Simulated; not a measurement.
**NaBi: strain energy, fitted**

NaBi, P4/mmm, a = 3.364 Å, c = 4.897 Å. The structure is a Materials Project entry; whether it is the stable form wasn't checked. The program: PBEsol, PAW, 420 eV, Γ-centred 12×12×10 mesh on 2 atoms, Gaussian smearing 0.10 eV; no spin polarisation. Series: equal strain along all axes, cell held, atoms fixed by symmetry; x is the strain in per cent. y is the free energy over the unstrained cell, V0 = 27.711 Å³/atom.

| x (%) | y (meV/atom) |
| --- | --- |
| -4.5 | 62.41 |
| -3.0 | 26.41 |
| -1.5 | 6.38 |
| 0.0 | 0.00 |
| 1.5 | 5.26 |
| 3.0 | ? |
| 4.5 | 44.07 |

**Question.** Fit y = c2 x² + c3 x³ to the other rows, turn c2 into a modulus, and predict the missing energy.

**Answer.** Least squares on the rows shown. y = 2.6289 x² − 0.10077 x³. In eV per unit strain² c2 is 26.29; the stiffness is B for this strain (E = 9/2 B V0 ε², shape held): 2 × 26.29 × 160.2 / (9 × 27.711) = 34 GPa. The unstrained cell keeps some stress along the strain, worth a slope of -0.17 meV/atom per %, which the form leaves out. At x = 3.0 the fit asked for gives 20.94 meV/atom. The run gave 20.43 meV/atom, so the fit is 0.51 meV/atom too high, 0.82 % of the span of the series, against an rms of 0.15 meV/atom on the fitted rows. With a term in x⁴ added, a fit to the same known rows predicts 20.90 meV/atom, no real gain.

Spin–orbit coupling is left out, which can shift energies with elements as heavy as these.

Cost: 7 of the runs behind this (PBEsol single point; inputs of 2 atoms) took 4.5 to 8.4 s of wall time each (median 6.4 s), on one thread (processor not recorded). The program was a development build.
